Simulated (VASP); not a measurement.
The system is HfSi2.

```
CELL_PARAMETERS angstrom
1.83600 -7.28500 0.00000
1.83600 7.28500 0.00000
0.00000 0.00000 3.64100
ATOMIC_POSITIONS crystal
Hf 0.10600 0.89400 0.25000
Hf 0.89400 0.10600 0.75000
Si 0.75000 0.25000 0.25000
Si 0.25000 0.75000 0.75000
Si 0.44100 0.55900 0.25000
Si 0.55900 0.44100 0.75000
```

* Program: VASP 6.6.1
* Task: relaxation of cell and atoms
* Functional: vdW-DF
* Potentials or basis: VASP PAW PBE potentials, release 64 (Hf_pv, Si)
* Cutoff: 600 eV
* k mesh: 8 × 8 × 7
* Occupations: fermi-dirac, width 0.05 eV
* Spin: no spin polarisation

At the start: pressure 6.6 GPa; volume 16.23 Å³/atom.

Q: Where does the relaxation end?

A: Over 8 steps the energy falls by 27.3 meV/atom and the volume is 17.09 Å³/atom (+5.3 %); space group Cmcm (No. 63, to 0.05 Å).

Step by step:
```csv
step,energy change (eV),largest force (eV/Å),pressure (GPa),volume (Å³)
1,0.0000,0.7232,6.60,97.40
2,-0.0522,0.3950,-5.13,107.13
3,-0.1208,0.5267,-0.62,102.77
4,-0.1453,0.3216,-0.33,102.62
5,-0.1577,0.0388,0.10,102.42
6,-0.1626,0.0648,0.00,102.57
7,-0.1632,0.0765,-0.05,102.64
8,-0.1637,0.0149,0.09,102.56
```

Final structure:
```
CELL_PARAMETERS angstrom
1.85963 -7.47738 0.00000
1.85963 7.47738 0.00000
0.00000 0.00000 3.68780
ATOMIC_POSITIONS crystal
Hf 0.10693 0.89307 0.25000
Hf 0.89307 0.10693 0.75000
Si 0.74945 0.25055 0.25000
Si 0.25055 0.74945 0.75000
Si 0.44704 0.55296 0.25000
Si 0.55296 0.44704 0.75000
```

Caveat: the PAW data sets were made with another functional, which shifts forces and pressure a little.

Time and hardware: the vdW-DF cell relaxation behind this (6 atoms in its input) needed 27 min (wall time) on one MPI rank of Intel Xeon Platinum 8488C (Sapphire Rapids). Command: `mpirun -np 1 vasp_std > vasp.out`. The host was shared with other jobs, which can slow a run.
